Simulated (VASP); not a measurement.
# LuH2 (Fm-3m) in VASP: a series of runs

Runs on LuH2. Level: PBE. Tasks: electric field gradients.

Program: VASP 6.6.1. These are calculated values, not measurements. Logs are shortened: lines on timing, memory, paths and dates and some standing lists are left out, and cuts for length are marked.

## (1) The crystal as given

It takes space group Fm-3m (No. 225, cubic). Conventional cell: a = 4.989 Å, b = 4.989 Å, c = 4.989 Å, α = 90.00°, β = 90.00°, γ = 90.00°. Lu (site symmetry m-3m) is surrounded by 8 H at 2.16 Å. H (site symmetry -43m) is surrounded by 4 Lu at 2.16 Å.

The cell is a database's computed one.

## (2) Electric field gradients, PBE

Input file INCAR:

```
PREC     = Accurate       # precision mode
ENCUT    = 520            # plane-wave cutoff, eV
EDIFF    = 1E-8           # SCF threshold, eV
ISMEAR   = -1             # smearing method
SIGMA    = 0.05           # smearing width, eV
LREAL    = F              # projectors in reciprocal space
LASPH    = T              # aspherical terms in the spheres
NELM     = 100            # most SCF steps
ALGO     = Fast           # electronic algorithm
ISIF     = 2              # what is computed and relaxed
LWAVE    = F              # write WAVECAR
LCHARG   = F              # write CHGCAR
GGA      = PE             # functional
LEFG     = T            
NBANDS   = 20             # bands
```

Input file KPOINTS:

```
regular mesh
0
Gamma
  3 3 3
```

Input file POSCAR:

```
LuH2
1.0
    0.0000000000      2.4945972335      2.4945972335
    2.4945972335      0.0000000000      2.4945972335
    2.4945972335      2.4945972335      0.0000000000
Lu H
1 2
Direct
    0.0000000000      0.0000000000      0.0000000000
    0.2500000000      0.2500000000      0.2500000000
    0.7500000000      0.7500000000      0.7500000000
```

Potentials or basis: VASP PAW PBE potentials, release 64 (Lu, H).

Run with:

```sh
$ cat potpaw_PBE.64/Lu/POTCAR potpaw_PBE.64/H/POTCAR > POTCAR
$ mpirun -np 1 vasp_std > vasp.out
```

OUTCAR:

```text
PREC = Accurate
   ENCUT = 520
   EDIFF = 1E-8
   ISMEAR = -1
   LREAL = F
   LASPH = T
   NELM = 100
   ISIF = 2
   GGA = PE

 ion  position               nearest neighbor table
   1  0.000  0.000  0.000-   3 2.16   3 2.16   3 2.16   2 2.16   3 2.16   2 2.16   2 2.16   2 2.16

   2  0.250  0.250  0.250-   1 2.16   1 2.16   1 2.16   1 2.16
   3  0.750  0.750  0.750-   1 2.16   1 2.16   1 2.16   1 2.16

  LATTYP: Found a face centered cubic cell.
 ALAT       =     4.9891944670

  Lattice vectors:

 A1 = (   0.0000000000,   2.4945972335,   2.4945972335)
 A2 = (   2.4945972335,   0.0000000000,   2.4945972335)
 A3 = (   2.4945972335,   2.4945972335,   0.0000000000)

Analysis of symmetry for initial positions (statically):
=====================================================================
 Subroutine PRICEL returns:
 Original cell was already a primitive cell.

 Routine SETGRP: Setting up the symmetry group for a
 face centered cubic supercell.

 Subroutine GETGRP returns: Found 48 space group operations
 (whereof 48 operations were pure point group operations)
 out of a pool of 48 trial point group operations.

The static configuration has the point symmetry O_h .

Analysis of symmetry for dynamics (positions and initial velocities):
=====================================================================
 Subroutine PRICEL returns:
 Original cell was already a primitive cell.

 Routine SETGRP: Setting up the symmetry group for a
 face centered cubic supercell.

 Subroutine GETGRP returns: Found 48 space group operations
 (whereof 48 operations were pure point group operations)
 out of a pool of 48 trial point group operations.

The dynamic configuration has the point symmetry O_h .

 Subroutine INISYM returns: Found 48 space group operations
 (whereof 48 operations are pure point group operations),
 and found     1 'primitive' translations

----------------------------------------------------------------------------------------

                                     Primitive cell

  volume of cell :      31.0478

  direct lattice vectors                    reciprocal lattice vectors
     0.000000000  2.494597233  2.494597233    -0.200433157  0.200433157  0.200433157
     2.494597233  0.000000000  2.494597233     0.200433157 -0.200433157  0.200433157
     2.494597233  2.494597233  0.000000000     0.200433157  0.200433157 -0.200433157

  length of vectors
     3.527893240  3.527893240  3.527893240     0.347160412  0.347160412  0.347160412

  position of ions in fractional coordinates (direct lattice)
     0.000000000  0.000000000  0.000000000
     0.250000000  0.250000000  0.250000000
     0.750000000  0.750000000  0.750000000

  ion indices of the primitive-cell ions
   primitive index   ion index
                 1           1
                 2           2
                 3           3

----------------------------------------------------------------------------------------

 KPOINTS: regular mesh

Automatic generation of k-mesh.
 Grid dimensions read from file:
 generate k-points for:    3    3    3

 Generating k-lattice:

  Cartesian coordinates                     Fractional coordinates (reciprocal lattice)
    -0.066811052  0.066811052  0.066811052     0.333333333  0.000000000  0.000000000
     0.066811052 -0.066811052  0.066811052     0.000000000  0.333333333  0.000000000
     0.066811052  0.066811052 -0.066811052     0.000000000  0.000000000  0.333333333

  Length of vectors
     0.115720137  0.115720137  0.115720137

  Shift w.r.t. Gamma in fractional coordinates (k-lattice)
     0.000000000  0.000000000  0.000000000

 Subroutine IBZKPT returns following result:
 ===========================================

 Found      4 irreducible k-points:

 Following reciprocal coordinates:
            Coordinates               Weight
  0.000000  0.000000  0.000000      1.000000
  0.333333  0.000000  0.000000      8.000000
  0.333333  0.333333  0.000000      6.000000
 -0.333333  0.333333  0.000000     12.000000
   k-points           NKPTS =      4   k-points in BZ     NKDIM =      4   number of bands    NBANDS=     20
   number of dos      NEDOS =    301   number of ions     NIONS =      3
   total plane-waves  NPLWV =  21952
   dimension x,y,z NGX =    28 NGY =   28 NGZ =   28
   dimension x,y,z NGXF=    56 NGYF=   56 NGZF=   56
   ions per type =               1   2
   NGX,Y,Z   is equivalent  to a cutoff of  13.19, 13.19, 13.19 a.u.
   NGXF,Y,Z  is equivalent  to a cutoff of  26.39, 26.39, 26.39 a.u.
 SYSTEM =  unknown system
   PREC   = accura    normal or accurate (medium, high low for compatibility)
   ISTART =      0    job   : 0-new  1-cont  2-samecut
   ICHARG =      2    charge: 1-file 2-atom 10-const
   ISPIN  =      1    spin polarized calculation?
   LNONCOLLINEAR =      F non collinear calculations
   LSORBIT =      F    spin-orbit coupling
   LASPH  =      T    aspherical Exc in radial PAW
   ENCUT  =  520.0 eV  38.22 Ry    6.18 a.u.   6.56  6.56  6.56*2*pi/ulx,y,z
   NELM   =    100;   NELMIN=  2; NELMDL= -5     # of ELM steps
   EDIFF  = 0.1E-07   stopping-criterion for ELM
   LREAL  =      F    real-space projection
   EDIFFG = 0.1E-06   stopping-criterion for IOM
   NSW    =      0    number of steps for IOM
   IBRION =     -1    ionic relax: 0-MD 1-quasi-New 2-CG
   NFREE  =      0    steps in history (QN), initial steepest desc. (CG)
   ISIF   =      2    stress and relaxation
   ISYM   =      2    0-nonsym 1-usesym 2-fastsym
   POTIM  = 0.5000    time-step for ionic-motion
   TEBEG  =    0.0;   TEEND  =   0.0 temperature during run
   PSTRESS=    0.0 pullay stress
   NELECT =      27.0000    total number of electrons
   NUPDOWN=      -1.0000    fix difference up-down
   EMIN   =  10.00;   EMAX   =-10.00  energy-range for DOS
   EFERMI =   0.00;   METHOD = LEGACY
   ISMEAR =    -1;   SIGMA  =   0.05  broadening in eV -4-tet -1-fermi 0-gaus
   EFERMI_NEDOS =   21; number of points for ismear=-14 and -15
   IALGO  =     68    algorithm
   IMIX   =      4    mixing-type and parameters
     AMIX     =   0.40;   BMIX     =  1.00
     AMIX_MAG =   1.60;   BMIX_MAG =  1.00
  volume/ion in A,a.u.               =      10.35        69.84
  Fermi-wavevector in a.u.,A,eV,Ry     =   1.562616  2.952916 33.222289  2.441769
  Thomas-Fermi vector in A             =   2.665508
   LORBIT       =      0    0 simple, 1 ext, 2 COOP (PROOUT), +10 PAW based schemes
   GGA     = PE    functional components
   LHFCALC =     F    Hartree Fock is set to
   AEXX    =    0.0000 exact exchange contribution
   IVDW    =     0    specifies the selected vdW correction
   LEPSILON=     F    determine dielectric tensor
   LRPA    =     F    only Hartree local field effects (RPA)
 non-spin polarized calculation
 RMM-DIIS sequential band-by-band and
  energy-cutoff  :      520.00
  volume of cell :       31.05
 maximum number of plane-waves:       869
 NGX is ok and might be reduce to    28
   NGX = 13   NGY = 13   NGZ = 13

 number of electron      26.9999999 magnetization

 Free energy of the ion-electron system (eV)
  ---------------------------------------------------
  ext. energy  EPLUGINS =         0.00000000
  ---------------------------------------------------
  free energy    TOTEN  =       -13.18367769 eV

  energy without entropy =      -13.17067356  energy(sigma->0) =      -13.17717563

 E-fermi :   2.4028     XC(G=0): -11.1747

 val. band max:        2.2129610899   @ k =   0.0000   0.0000   0.0000
 cond. band min:       2.4567401183   @ k =   0.3333   0.3333   0.0000
 fundamental gap:      0.2437790284
 Fermi energy:         2.4028086075

 k-point     1 :       0.0000    0.0000    0.0000
  band No.  band energies     occupation
      1     -53.3714      2.00000
      2     -23.8749      2.00000
      3     -23.8749      2.00000
      4     -23.8749      2.00000
      5      -6.6386      2.00000
      6      -2.4674      2.00000
      7      -2.1312      2.00000
      8      -2.1312      2.00000
      9      -2.1312      2.00000
     10      -2.0575      2.00000
     11      -2.0575      2.00000
     12      -2.0575      2.00000
     13       2.2130      1.95611
     14       4.2133      0.00000
     15       4.2133      0.00000
     16       4.2133      0.00000
     17       7.0979      0.00000
     18       7.0979      0.00000
     19      12.8612      0.00000
     20      15.3322      0.00000

 k-point     2 :       0.3333    0.0000    0.0000
  band No.  band energies     occupation
      1     -53.3531      2.00000
      2     -24.2390      2.00000
      3     -23.9204      2.00000
      4     -23.9204      2.00000
      5      -4.6295      2.00000
      6      -2.4785      2.00000
      7      -2.1254      2.00000
      8      -2.1225      2.00000
      9      -2.1225      2.00000
     10      -2.0871      2.00000
     11      -2.0871      2.00000
     12      -2.0555      2.00000
     13      -0.8962      2.00000
     14       4.5025      0.00000
     15       4.5025      0.00000
     16       7.5046      0.00000
     17       7.5046      0.00000
     18       7.9939      0.00000
     19      11.5658      0.00000
     20      12.1466      0.00000

 k-point     3 :       0.3333    0.3333    0.0000
  band No.  band energies     occupation
      1     -53.3471      2.00000
      2     -24.2347      2.00000
      3     -23.9948      2.00000
      4     -23.9948      2.00000
      5      -3.6168      2.00000
      6      -2.5450      2.00000
      7      -2.1124      2.00000
      8      -2.1079      2.00000
      9      -2.1079      2.00000
     10      -2.0959      2.00000
     11      -2.0959      2.00000
     12      -2.0669      2.00000
     13      -1.6162      2.00000
     14       2.4567      0.50753
     15       6.4285      0.00000
     16       6.4285      0.00000
     17       8.3467      0.00000
     18      11.6104      0.00000
     19      11.8584      0.00000
     20      13.0081      0.00000

 k-point     4 :      -0.3333    0.3333    0.0000
  band No.  band energies     occupation
      1     -53.3409      2.00000
      2     -24.2010      2.00000
      3     -24.1922      2.00000
      4     -23.9804      2.00000
      5      -2.8134      2.00000
      6      -2.4522      2.00000
      7      -2.1475      2.00000
      8      -2.1228      2.00000
      9      -2.1044      2.00000
     10      -2.0885      2.00000
     11      -2.0749      2.00000
     12      -2.0037      2.00000
     13      -1.5202      2.00000
     14       1.9113      1.99989
     15       6.0068      0.00000
     16       6.9827      0.00000
     17       7.5340      0.00000
     18      10.8917      0.00000
     19      11.2584      0.00000
     20      13.3030      0.00000

------------------------ aborting loop because EDIFF is reached ----------------------------------------

  FORCE on cell =-STRESS in cart. coord.  units (eV):
  Direction    XX          YY          ZZ          XY          YZ          ZX
  --------------------------------------------------------------------------------------
  -------------------------------------------------------------------------------------
  Total        0.5589223      0.5589223      0.5589223      0.0000000      0.0000000      0.0000000
  in kB       28.8423560     28.8423560     28.8423560      0.0000000      0.0000000      0.0000000
  external PRESSURE =      28.8423560 kB  Pullay stress =       0.0000000 kB

 VOLUME and BASIS-vectors are now :
 -----------------------------------------------------------------------------
  energy-cutoff  :      520.00
  volume of cell :       31.05
      direct lattice vectors                 reciprocal lattice vectors
     0.000000000  2.494597233  2.494597233    -0.200433157  0.200433157  0.200433157
     2.494597233  0.000000000  2.494597233     0.200433157 -0.200433157  0.200433157
     2.494597233  2.494597233  0.000000000     0.200433157  0.200433157 -0.200433157

 POSITION                                       TOTAL-FORCE (eV/Angst)
 -----------------------------------------------------------------------------------
      0.00000      0.00000      0.00000         0.000000     -0.000000     -0.000000
      1.24730      1.24730      1.24730         0.000000      0.000000     -0.000000
      3.74190      3.74190      3.74190        -0.000000     -0.000000      0.000000
 -----------------------------------------------------------------------------------
    total drift:                                0.000000     -0.000000     -0.000000

  FREE ENERGIE OF THE ION-ELECTRON SYSTEM (eV)
  ---------------------------------------------------
  free  energy   TOTEN  =       -13.1836776914 eV

  energy  without entropy=      -13.1706735619  energy(sigma->0) =      -13.17717563

 Electric field gradients (V/A^2)
---------------------------------------------------------------------
 ion       V_xx      V_yy      V_zz      V_xy      V_xz      V_yz
---------------------------------------------------------------------
   1       0.000    -0.000     0.000     0.002     0.002     0.002
   2      -0.000    -0.000     0.000     0.001     0.001     0.001
   3      -0.000    -0.000     0.000     0.001     0.001     0.001
---------------------------------------------------------------------

 Electric field gradients after diagonalization (V/A^2)
 (convention: |V_zz| > |V_xx| > |V_yy|)
----------------------------------------------------------------------
 ion       V_xx      V_yy      V_zz     asymmetry (V_yy - V_xx)/ V_zz
----------------------------------------------------------------------
   1      -0.002    -0.002     0.004       0.000
   2      -0.001    -0.001     0.001       0.000
   3      -0.001    -0.001     0.001       0.000
----------------------------------------------------------------------

           NMR quadrupolar parameters

 Cq : quadrupolar parameter    Cq=e*Q*V_zz/h
 eta: asymmetry parameters     (V_yy - V_xx)/ V_zz
 Q  : nuclear electric quadrupole moment in mb (millibarn)
----------------------------------------------------------------------
 ion       Cq(MHz)       eta       Q (mb)
----------------------------------------------------------------------
   1       0.000       0.000       1.000
   2       0.000       0.000       1.000
   3       0.000       0.000       1.000
----------------------------------------------------------------------
```

Wall time 16 s (1 thread of Intel Xeon Platinum 8488C (Sapphire Rapids), shared host); peak memory 0.16 GiB.

Results:

* Free energy: -13.1837 eV
* Pressure: 2.9 GPa
* Band gap on the k mesh: none (metal or under the smearing width)

Electric field gradients, principal values (V/Å²):
```
atom     Vxx     Vyy    Vzz
1 Lu  -0.002  -0.002  0.004
 2 H  -0.001  -0.001  0.001
 3 H  -0.001  -0.001  0.001
```

Caveat: the k mesh is coarse (spacing up to 0.73 Å⁻¹), so the values aren't converged. The run has no spin-orbit coupling, so splittings on Lu are missing.

## (3) Electric field gradients, PBE

Input file INCAR:

```
SYSTEM = LuH2
ALGO = Normal
EDIFF = 1E-8
ENCUT = 520
GGA = PE
ISIF = 2
ISMEAR = -1
LASPH = .True.
LCHARG = .False.
LEFG = .True.
LREAL = .False.
LWAVE = .False.
NBANDS = 20
NELM = 100
PREC = Accurate
SIGMA = 0.05
```

Input file KPOINTS:

```
k-points
0
Gamma
  6 6 6
  0 0 0
```

POSCAR is that of step 2.

Potentials or basis: VASP PAW PBE potentials, release 64 (Lu, H).

Run with:

```sh
$ cat potpaw_PBE.64/Lu/POTCAR potpaw_PBE.64/H/POTCAR > POTCAR
$ mpirun -np 1 vasp_std > vasp.out
```

OUTCAR:

```text
SYSTEM = LuH2
   EDIFF = 1E-8
   ENCUT = 520
   GGA = PE
   ISIF = 2
   ISMEAR = -1
   LASPH = .True.
   LREAL = .False.
   NELM = 100
   PREC = Accurate

 ion  position               nearest neighbor table
   1  0.000  0.000  0.000-   3 2.16   3 2.16   3 2.16   2 2.16   3 2.16   2 2.16   2 2.16   2 2.16

   2  0.250  0.250  0.250-   1 2.16   1 2.16   1 2.16   1 2.16
   3  0.750  0.750  0.750-   1 2.16   1 2.16   1 2.16   1 2.16

[... 581 lines left out ...]
  free  energy   TOTEN  =       -13.2507950644 eV

  energy  without entropy=      -13.2464820528  energy(sigma->0) =      -13.24863856

 Electric field gradients (V/A^2)
---------------------------------------------------------------------
 ion       V_xx      V_yy      V_zz      V_xy      V_xz      V_yz
---------------------------------------------------------------------
   1      -0.000    -0.000    -0.000     0.002     0.002     0.002
   2       0.000     0.000    -0.000     0.001     0.001     0.001
   3       0.000    -0.000    -0.000     0.001     0.001     0.001
---------------------------------------------------------------------

 Electric field gradients after diagonalization (V/A^2)
 (convention: |V_zz| > |V_xx| > |V_yy|)
----------------------------------------------------------------------
 ion       V_xx      V_yy      V_zz     asymmetry (V_yy - V_xx)/ V_zz
----------------------------------------------------------------------
   1      -0.002    -0.002     0.004       0.000
   2      -0.001    -0.001     0.002       0.000
   3      -0.001    -0.001     0.002       0.000
----------------------------------------------------------------------

           NMR quadrupolar parameters

 Cq : quadrupolar parameter    Cq=e*Q*V_zz/h
 eta: asymmetry parameters     (V_yy - V_xx)/ V_zz
 Q  : nuclear electric quadrupole moment in mb (millibarn)
----------------------------------------------------------------------
 ion       Cq(MHz)       eta       Q (mb)
----------------------------------------------------------------------
   1       0.000       0.000       1.000
   2       0.000       0.000       1.000
   3       0.000       0.000       1.000
----------------------------------------------------------------------
```

stdout:

```text
POSCAR found type information on POSCAR LuH
 POSCAR found :  2 types and       3 ions
 scaLAPACK will be used
 LDA part: xc-table for (Slater+PW92), standard interpolation
 POSCAR, INCAR and KPOINTS ok, starting setup
 FFT: planning ... GRIDC
 FFT: planning ... GRID_SOFT
 FFT: planning ... GRID
 WAVECAR not read
 entering main loop
ion   1

ion   2

ion   3
```

Run time: 15 s. Hardware: 1 thread of Intel Xeon Platinum 8488C (Sapphire Rapids), shared host; peak memory 0.17 GiB.

Results:

- Free energy: -13.2508 eV
- Pressure: 2.1 GPa
- Band gap on the k mesh: none (metal or under the smearing width)

Electric field gradients, principal values (V/Å²):
```tsv
atom	Vxx	Vyy	Vzz
1 Lu	-0.002	-0.002	0.004
2 H	-0.001	-0.001	0.002
3 H	-0.001	-0.001	0.002
```

Caveat: the k mesh is coarse (spacing up to 0.36 Å⁻¹), so the values aren't converged.
